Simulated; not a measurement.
Crystal: NiS.

```
Ni S
1.0
     3.42500    0.00000    0.00000
    -1.71250    2.96614    0.00000
     0.00000    0.00000    5.34000
Ni S
2 2
Direct
  0.00000 0.00000 0.50000
  0.00000 0.00000 0.00000
  0.66667 0.33333 0.75000
  0.33333 0.66667 0.25000
```

Base run:

| Quantity | Value |
| --- | --- |
| Program | unnamed code |
| Functional | PBE |
| Potentials or basis | built-in PAW |
| Cutoff | 420 eV (not typed: the program's choice for these potentials) |
| k mesh | 8 × 8 × 4 |
| Occupations | fermi-dirac, width 0.05 eV |
| Spin | collinear spin, ferromagnetic start |
| Starting moments | [1.5, 1.5, 0.0, 0.0] μB |
| Fixed moment | 3 μB |

Its results: pressure 4.0 GPa; site moments Ni +1.06; S +0.32 μB.

The run is repeated on the same cell with these changes: fixed moment from 3 μB to 1 μB; moments at the start from [1.5, 1.5, 0.0, 0.0] to [0.5, 0.5, 0.0, 0.0]. What comes out?

Pressure -1.0 GPa; site moments Ni +0.38; S +0.09 μB.

Caveats: the total moment is fixed, so each spin has its own Fermi level; the thresholds are loose for stress.

Run times: of two timed runs behind this (PBE single point; inputs of 4 atoms), the shorter took 5.5 s of wall time and the longer 6.6 s, on 2 threads of Intel Xeon Platinum 8375C (Ice Lake). The hosts were shared with other jobs. The program was a development build.
